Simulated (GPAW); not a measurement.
# CdTe (F-43m) in GPAW: settings compared

One crystal, CdTe, is run at these levels: r2SCAN, TB-mBJ; tasks: equation of state, single point.

All numbers are computed with GPAW 26.7.0; they aren't measurements. Logs are shortened: lines on timing, memory, paths and dates and some standing lists are left out, and cuts for length are marked. The log counts tension as positive stress, the text compression.

**Experimental background.**

A printed reference work, data compilation reports, for a bulk crystal of CdTe at 0 K: band gap 1.607 eV.

The runs below are set against these values where they give the same quantity.

## (1) The structure

The structure is cubic, space group F-43m (No. 216). The conventional cell has a = 6.410 Å, b = 6.410 Å, c = 6.410 Å, α = 90.00°, β = 90.00°, γ = 90.00°. Around Te (site symmetry -43m) lie 4 Cd at 2.78 Å. Cd (site symmetry -43m) has 4 Te at 2.78 Å as nearest neighbours.

## (2) Equation of state, r2SCAN

Contents of run.py:

```python
from ase import Atoms
from ase.eos import EquationOfState
from ase.io import Trajectory
from ase.units import GPa
from gpaw import GPAW, PW

atoms = Atoms(['Te', 'Cd'],
              cell=[[0.0, 3.205, 3.205],
                    [3.205, 0.0, 3.205],
                    [3.205, 3.205, 0.0]],
              scaled_positions=[[0.75, 0.75, 0.75],
                                [0.0, 0.0, 0.0]],
              pbc=True)

traj = Trajectory('eos.traj', 'w')
volumes, energies = [], []
for x in [0.94, 0.96, 0.98, 1.0, 1.02, 1.04, 1.06]:
    a = atoms.copy()
    a.set_cell(atoms.cell * x**(1 / 3), scale_atoms=True)
    calc = GPAW(mode=PW(600),
                xc='MGGA_X_R2SCAN+MGGA_C_R2SCAN',
                kpts={'size': (7, 7, 7), 'gamma': True},
                occupations={'name': 'fermi-dirac', 'width': 0.05},
                nbands=18,
                convergence={'density': 1e-05, 'energy': 1e-05},
                maxiter=150,
                txt=f'eos-{x:.2f}.txt')
    a.calc = calc
    energies.append(a.get_potential_energy(force_consistent=True))
    volumes.append(a.get_volume())
    p = -a.get_stress()[:3].mean() / GPa
    calc.write(f'eos-{x:.2f}.gpw')
    traj.write(a)
    print(f'{x:.2f} {volumes[-1]:10.4f} A^3 {energies[-1]:14.6f} eV {p:9.3f} GPa', flush=True)

v0, e0, B = EquationOfState(volumes, energies, eos='birchmurnaghan').fit()
print(f'V0 = {v0:.4f} A^3, E0 = {e0:.6f} eV, B0 = {B / GPa:.2f} GPa')
```

Potentials or basis: GPAW PAW data sets (gpaw-data 1.2.1), pw.

The run is started by

```sh
OMP_NUM_THREADS=1 python run.py
```

The log of the run:

```text
__  _  _
 | _ |_)|_||  |
 |__||  | ||/\| - 26.7.0

Input parameters:
  mode=PW(ecut=600.0),
  convergence={'density': 1e-05, 'energy': 1e-05},
  kpts=MonkhorstPack(size=(7, 7, 7), gamma=True),
  maxiter=150,
  nbands=18,
  occupations=Occupations(name='fermi-dirac', width=0.05),
  xc=XC(name='MGGA_X_R2SCAN+MGGA_C_R2SCAN')

Diagonalizing LCAO Hamiltonian
Converting LCAO to pw mode

                     Te

       Cd

Atoms  # Å, Bohr magnetons
|   | symbol |        x |        y |        z |    initial magnetic moments |
|---|--------|----------|----------|----------|-----------------------------|
| 0 |     Te | 4.742526 | 4.742526 | 4.742526 | ( 0.0000,  0.0000,  0.0000) |
| 1 |     Cd | 0.000000 | 0.000000 | 0.000000 | ( 0.0000,  0.0000,  0.0000) |

Unit cell  # Å
| periodic |        x |        y |        z |  lengths |    angles |
|----------|----------|----------|----------|----------|-----------|
|      yes | 0.000000 | 3.161684 | 3.161684 | 4.471296 | 60.000000 |
|      yes | 3.161684 | 0.000000 | 3.161684 | 4.471296 | 60.000000 |
|      yes | 3.161684 | 3.161684 | 0.000000 | 4.471296 | 60.000000 |

Number of symmetries: 24
Symmetry operations  # r_c * U_cc + t_c -> r_c
|    | kind |            matrix            |
|----|------|------------------------------|
|  0 |  E   |  1, 0, 0,  0, 1, 0,  0, 0, 1 |
|  1 |  σ   |  1, 0, 0,  0, 0, 1,  0, 1, 0 |
|  2 |  σ   |  1, 0,-1,  0, 1,-1,  0, 0,-1 |
|  3 |  C3  |  1, 0,-1,  0, 0,-1,  0, 1,-1 |
|  4 |  C3  |  1,-1, 0,  0,-1, 1,  0,-1, 0 |
|  5 |  σ   |  1,-1, 0,  0,-1, 0,  0,-1, 1 |
|  6 |  σ   |  0, 1, 0,  1, 0, 0,  0, 0, 1 |
|  7 |  C3  |  0, 1, 0,  0, 0, 1,  1, 0, 0 |
|  8 |  C2  |  0, 1,-1,  1, 0,-1,  0, 0,-1 |
|  9 |  S4  |  0, 1,-1,  0, 0,-1,  1, 0,-1 |
| 10 |  C3  |  0, 0, 1,  1, 0, 0,  0, 1, 0 |
| 11 |  σ   |  0, 0, 1,  0, 1, 0,  1, 0, 0 |
| 12 |  S4  |  0, 0,-1,  1, 0,-1,  0, 1,-1 |
| 13 |  C3  |  0, 0,-1,  0, 1,-1,  1, 0,-1 |
| 14 |  S4  |  0,-1, 1,  1,-1, 0,  0,-1, 0 |
| 15 |  C2  |  0,-1, 1,  0,-1, 0,  1,-1, 0 |
| 16 |  C3  |  0,-1, 0,  1,-1, 0,  0,-1, 1 |
| 17 |  S4  |  0,-1, 0,  0,-1, 1,  1,-1, 0 |
| 18 |  S4  | -1, 1, 0, -1, 0, 1, -1, 0, 0 |
| 19 |  C3  | -1, 1, 0, -1, 0, 0, -1, 0, 1 |
| 20 |  C3  | -1, 0, 1, -1, 1, 0, -1, 0, 0 |
| 21 |  S4  | -1, 0, 1, -1, 0, 0, -1, 1, 0 |
| 22 |  σ   | -1, 0, 0, -1, 1, 0, -1, 0, 1 |
| 23 |  C2  | -1, 0, 0, -1, 0, 1, -1, 1, 0 |

BZ-sampling:
  Number of BZ points: 343
  Number of IBZ points: 20

  Monkhorst-Pack size: [7, 7, 7]
  Monkhorst-Pack shift: [0, 0, 0]

K-points  # in reciprocal-cell coordinates
|     |                                coordinates |     weight |
|-----|--------------------------------------------|------------|
|   0 | (  0.00000000,   0.00000000,   0.00000000) | 0.00291545 |
|   1 | (  0.14285714,   0.14285714,   0.00000000) | 0.01749271 |
|   2 | (  0.14285714,   0.14285714,   0.14285714) | 0.02332362 |
|   3 | (  0.28571429,   0.14285714,   0.14285714) | 0.03498542 |
|   4 | (  0.28571429,   0.28571429,   0.00000000) | 0.01749271 |
|   5 | (  0.28571429,   0.28571429,   0.14285714) | 0.06997085 |
|   6 | (  0.28571429,   0.28571429,   0.28571429) | 0.02332362 |
|   7 | (  0.42857143,  -0.28571429,  -0.28571429) | 0.03498542 |
|   8 | (  0.42857143,   0.28571429,  -0.42857143) | 0.13994169 |
|   9 | (  0.42857143,   0.28571429,  -0.28571429) | 0.06997085 |
| ... |                                            |            |
|  19 | (  0.42857143,   0.42857143,   0.42857143) | 0.02332362 |

Plane wave coefficients: 2129
Cutoff: 600.0 eV

Spin-components: 1 (collinear spins)
Bands:           18
Projectors:      11
Spin-degeneracy: 2
Datatype:        complex128

Parallelization:
  kpt:    1
  domain: 1
  band:   1

Density:
  Valence electrons: 18.0
  Components: 1
  Grid points: [27 27 27]
  Charge: 0.0  # |e|

Potential:
  Grid points: [27 27 27]

species:
  Te:
    name:    Tellurium
    Z:       52.0
    valence: 6
    core:    46
    charge:  0.0  # [|e|]
    compensation charges:
      type: gauss
      rc: 0.36  # [Å]
      lmax: 2
    cutoffs:
      filter: 2.09  # [Å]
      core: 3.17  # [Å]
    projectors
    | kind |    occ | energy [eV] | rcut [Å] |
    |------|--------|-------------|----------|
    |   5s |  2.000 |     -15.089 |    1.180 |
    |   5p |  4.000 |      -5.955 |    1.196 |
    |    s |        |      12.123 |    1.180 |
    |    p |        |      21.256 |    1.196 |
    |    d |        |       0.000 |    1.238 |

    Using partial waves for Te as LCAO basis

  Cd:
    name:    Cadmium
    Z:       48.0
    valence: 12
    core:    36
    charge:  0.0  # [|e|]
    compensation charges:
      type: gauss
      rc: 0.38  # [Å]
      lmax: 2
    cutoffs:
      filter: 2.12  # [Å]
      core: 2.62  # [Å]
    projectors
    | kind |    occ | energy [eV] | rcut [Å] |
    |------|--------|-------------|----------|
    |   5s |  2.000 |      -5.655 |    1.191 |
    |   5p |  0.000 |      -1.186 |    1.228 |
    |   4d | 10.000 |     -11.739 |    1.164 |
    |    s |        |      21.556 |    1.191 |
    |    p |        |      26.026 |    1.228 |
    |    d |        |      15.473 |    1.164 |

    Using partial waves for Cd as LCAO basis

Reference energy: -336963.801770  # eV

eigensolver:
  PPCG
  Converge bands: occupied
  niter=2

density mixing:
  MSR1-Mixer
  Pratt-step length: 0.05
  Maximum mixing coefficient: 0.75
  Old densities: 10
  SVD Regularization: 0.005
  Good broyden scale: 1.0
  Trust region scale: 1.0
  Backstep threshold: 4.0
  History deletion threshold: 6.0
  Fourier metric: weight=20.0, sigma=0.015

occupation numbers:
  Fermi-Dirac:
    width: 0.0500  # eV

poisson solver:
  ecut: 4800.0  # eV

xc functional:
  name: MGGA_X_R2SCAN+MGGA_C_R2SCAN with 2 nearest neighbor stencil

convergence criteria:
[... 6 lines left out ...]
|iter     | |      energy | eigst |  dens |
|---------|-|-------------|-------|-------|
|iter:   1| |  -36.113422 | -0.27 |       |
|iter:   2| |  -34.325154 | -1.23 | -1.31 |
|iter:   3| |  -34.314315 | -1.84 | -1.28 |
|iter:   4| |  -34.295104 | -2.60 | -1.46 |
|iter:   5| |  -34.277381 | -2.99 | -1.59 |
|iter:   6| |  -34.278480 | -4.20 | -2.30 |
|iter:   7| |  -34.278651 | -4.85 | -2.65 |
|iter:   8| |  -34.278668 | -6.25 | -3.21 |
|iter:   9| |  -34.278668c| -6.51 | -3.44 |
|iter:  10| |  -34.278668c| -8.32c| -4.73 |
|iter:  11| |  -34.278668c| -7.92c| -5.08c|

Converged in 11 steps
Energy contributions relative to reference atoms: (reference = -336963.801770)

Energy contributions:
  Kinetic:          29.044209
  Coulomb:         -25.399253
  Zero:             -0.011723
  External:          0.000000
  Xc:              -37.911901
  Entropy:          -0.000000
  Spinorbit:         0.000000
  ----------------------------
  Free energy:     -34.278668
  Extrapolated:    -34.278668

dipole moment: (-16.065714, -16.065714, -16.065714)  # |e|*Ang

Fermi level: 5.093
Eigenvalues  # (at kpt = [0.000, 0.000, 0.000])
| band index |      eig [eV] | occ [0-2] |
|------------|---------------|-----------|
|          0 |        -7.687 |     2.000 |
|          1 |        -4.507 |     2.000 |
|          2 |        -4.507 |     2.000 |
|          3 |        -4.507 |     2.000 |
|          4 |        -4.150 |     2.000 |
|          5 |        -4.150 |     2.000 |
[... 10 lines left out ...]
|         16 |        14.986 |     0.000 |
|         17 |        14.986 |     0.000 |

Gap: 1.506 eV
Transition (v -> c):
  (s=0, k=0, n=8, [0.00, 0.00, 0.00]) -> (s=0, k=0, n=9, [0.00, 0.00, 0.00])
No difference between direct/indirect transitions

Stress tensor  # eV/Ang^3
|         x |         y |         z |
|-----------|-----------|-----------|
| -0.033029 | -0.000000 | -0.000000 |
| -0.000000 | -0.033029 |  0.000000 |
| -0.000000 |  0.000000 | -0.033029 |

# Writing to eos-0.96.gpw (mode='')
```

Wall time 6.1 min (1 thread of Arm Neoverse V2, shared host); peak memory 0.96 GiB.

Results:

```
Equilibrium volume : 35.03 Å³/atom (rough: see the caveat)
Bulk modulus       : 41 GPa (rough)
```

Energy against volume, from the lowest point:
```tsv
volume (Å³/atom)	energy (meV/atom)
30.947	76.10
31.605	51.42
32.263	32.25
32.922	17.98
33.580	8.15
34.239	2.29
34.897	0.00
```

Caveat: the minimum lies near or beyond the end of the volumes run; the PAW data sets were made with another functional, which shifts forces and pressure a little.

## (3) Single point, TB-mBJ

Contents of run.py:

```python
from ase import Atoms
from ase.dft.bandgap import bandgap
from ase.io import write
from gpaw import GPAW, PW

atoms = Atoms(['Te', 'Cd'],
              cell=[[0.0, 3.205, 3.205],
                    [3.205, 0.0, 3.205],
                    [3.205, 3.205, 0.0]],
              scaled_positions=[[0.75, 0.75, 0.75],
                                [0.0, 0.0, 0.0]],
              pbc=True)

calc = GPAW(mode=PW(600),
            xc='TB09',
            kpts={'size': (8, 8, 8), 'gamma': True},
            occupations={'name': 'fermi-dirac', 'width': 0.05},
            nbands=18,
            convergence={'density': 1e-05, 'energy': 1e-05},
            eigensolver='cg',
            maxiter=150,
            txt='gpaw.txt')
atoms.calc = calc
energy = atoms.get_potential_energy()
calc.write('gs.gpw')
write('result.traj', atoms)
print('Fermi level:', round(calc.get_fermi_level(), 4), 'eV')
print(f'Gap: {bandgap(calc)[0]:.4f} eV, direct: {bandgap(calc, direct=True)[0]:.4f} eV')
```

Potentials or basis: GPAW PAW data sets for LDA (gpaw-data 1.2.1), pw.

The run is started by

```sh
OMP_NUM_THREADS=1 python run.py
```

Wall time 62 s (1 thread of Arm Neoverse V2, shared host); peak memory 0.32 GiB.

Results (log left out):

```yaml
Band_gap_on_the_k_mesh: 1.90 eV, direct
```

Levels at points of the mesh, in eV from the valence-band top:
```
           k point  band 5  band 6  band 7  band 8  band 9  band 10  band 11  band 12  band 13  band 14
(0.00, 0.00, 0.00)   -8.18   -8.18    0.00    0.00    0.00     1.90     5.15     5.15     5.15     8.55
(0.50, 0.50, 0.00)   -8.15   -7.60   -4.06   -1.82   -1.82     3.22     3.27     9.79    10.03    10.03
(0.50, 0.50, 0.50)   -8.17   -7.78   -4.22   -0.75   -0.75     2.65     5.66     5.66     7.98     9.61
```

Caveat: a model potential gives levels but no total energy; the PAW data sets were made with another functional, which shifts forces and pressure a little; spin-orbit coupling is left out, which moves the levels of the heavy elements.

## (4) Comparison with measurements

Step 3. Against the measured gap of CdTe, 1.607 eV (0 K; a printed reference work, data compilation), the calculated 1.90 eV is off by +0.29 eV. Spin-orbit coupling on Cd, Te is left out. The value is that of TB-mBJ, without temperature or zero-point motion.
